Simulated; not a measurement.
Crystal: AlPt.

```
CELL_PARAMETERS angstrom
3.09155 0.00000 0.00000
0.00000 3.09155 0.00000
0.00000 0.00000 3.09155
ATOMIC_POSITIONS crystal
Pt 0.50000 0.50000 0.50000
Al 0.00000 0.00000 0.00000
```

Measurements of this composition are mostly on another form, of space group No. 198.

Program: an electronic-structure code. Alike in all runs: task band structure; potentials or basis all-electron LAPW, scalar-relativistic; no spin polarisation; cell as given; k mesh 9 × 9 × 9; smearing fermi-dirac 0.05 eV; basis error allowed 0.001 eV/atom.

Task: Order these runs on this cell by their pressure, lowest first.
A. level BLYP; cutoff (eV) 229
B. level RPBE; cutoff (eV) 229
C. level LDA; cutoff (eV) 230
D. level PBEsol; cutoff (eV) 229

Result: C (-9.8 GPa), D (-5.7 GPa), B (2.9 GPa), A (6.9 GPa).

Runs at the PBE level aren't shown here.

Timing: 4 timed runs behind this (inputs of 2 atoms) took 13 s of wall time each, on one thread of Arm Neoverse V1. The hosts were shared with other jobs. The program was a development build.
